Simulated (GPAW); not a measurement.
SnS, 2 atoms in the cell. Symmetry: Fm-3m, No. 225, cubic system. The conventional cell has a = 5.800 Å, b = 5.800 Å, c = 5.800 Å, α = 90.00°, β = 90.00°, γ = 90.00°. Sn (site symmetry m-3m) has 6 S at 2.90 Å as nearest neighbours. S (site symmetry m-3m) is surrounded by 6 Sn at 2.90 Å. Measurements of this composition are mostly on another form, of space group No. 62.

```yaml
Program: GPAW 26.7.0
Task: Born charges
Functional: PBE
Dispersion: D3(BJ)
Potentials_or_basis: GPAW PAW data sets (gpaw-data 1.2.1)
Cutoff: 510 eV
Basis: pw
k_mesh: 4 × 4 × 4
Occupations: fermi-dirac, width 0.01 eV
Spin: no spin polarisation
Maxiter: 150
Convergence: density=1e-06 eigenstates=1e-09
Displacement: 0.02
Relaxed_first: cell
Ecut_relax: 600
```

Potentials or basis: GPAW PAW data sets (gpaw-data 1.2.1), pw.

Command:

```console
$ OMP_NUM_THREADS=1 python run.py
```

Hardware: 1 thread of AMD EPYC 7B13 (Zen 3), on a shared host.

**Question.** How long does it take, and how much memory?

**Answer.** It took 2.3 min on 1 thread of AMD EPYC 7B13 (Zen 3), on a shared host, peak memory 0.44 GiB. Counts: scf iterations 82, plane waves 1660, bands 19, k points 8.
